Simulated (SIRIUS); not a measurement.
Runs of SIRIUS 7.12.0 on HfN. It takes space group Fm-3m (No. 225, cubic). The conventional cell has a = 4.512 Å, b = 4.512 Å, c = 4.512 Å, α = 90.00°, β = 90.00°, γ = 90.00°. Hf (site symmetry m-3m) has 6 N at 2.26 Å as nearest neighbours. Around N (site symmetry m-3m) lie 6 Hf at 2.26 Å. 

```tsv
task	level	potentials or basis	cell	k mesh	energy tol	density tol	mixer	mixing beta	max scf	mesh quality	gap on the mesh (eV)	pressure (GPa)	V0 of scaled cells (Å³/atom)	B0 (GPa)
eos task	PBE	PseudoDojo 0.4.1 PBE standard (scalar relativistic)	as given	7 × 7 × 7	1e-08 Ha	1e-06	anderson	0.7	100	not flagged	-	-	11.74	265
single point	PBEsol	PseudoDojo 0.4.1 PBEsol standard (scalar relativistic)	atoms moved at random, drawn with an rms of 0.05 Å	10 × 10 × 10	1e-08 Ha	1e-06	anderson	0.7	100	not flagged	none	-1.0	-	-
equation of state	PBEsol	PseudoDojo 0.4.1 PBEsol standard (scalar relativistic)	as given	10 × 10 × 10	-	-	-	-	-	not flagged	-	-	(b)	(a)
eos task	PBE	PseudoDojo 0.4.1 PBE standard (scalar relativistic)	as given	5 × 5 × 5	1e-08 Ha	1e-06	anderson	0.7	100	coarse	-	-	11.72	266
single point	PBEsol	PseudoDojo 0.4.1 PBEsol standard (scalar relativistic)	as given	10 × 10 × 10	1e-08 Ha	1e-06	anderson	0.7	100	not flagged	none	-2.8	-	-
```

Alike in all rows: no spin polarisation; cutoff (eV) 1152; smearing fermi-dirac 0.05 eV.

Q: Estimate the missing entries.

A: (a) 287; (b) 11.37.

Caveats: some runs use coarse meshes.

A k mesh can miss the band edges, and the runs leave out spin-orbit coupling on Hf.

A gap of «none» marks a metal or a gap under the smearing width.

The runs were made with more than one version of the program.

Run times: 5 timed runs behind this (inputs of 2 atoms) needed 37 s to 7.8 min of wall time each (median 83 s), on one thread of various AMD EPYC, Arm Neoverse and Intel Xeon processors. Of these: PBEsol single point (2 runs), 50 s to 7.8 min each; PBEsol equation of state, 6.6 min. This isn't a like-for-like benchmark. The hosts were shared, so the times are rough.
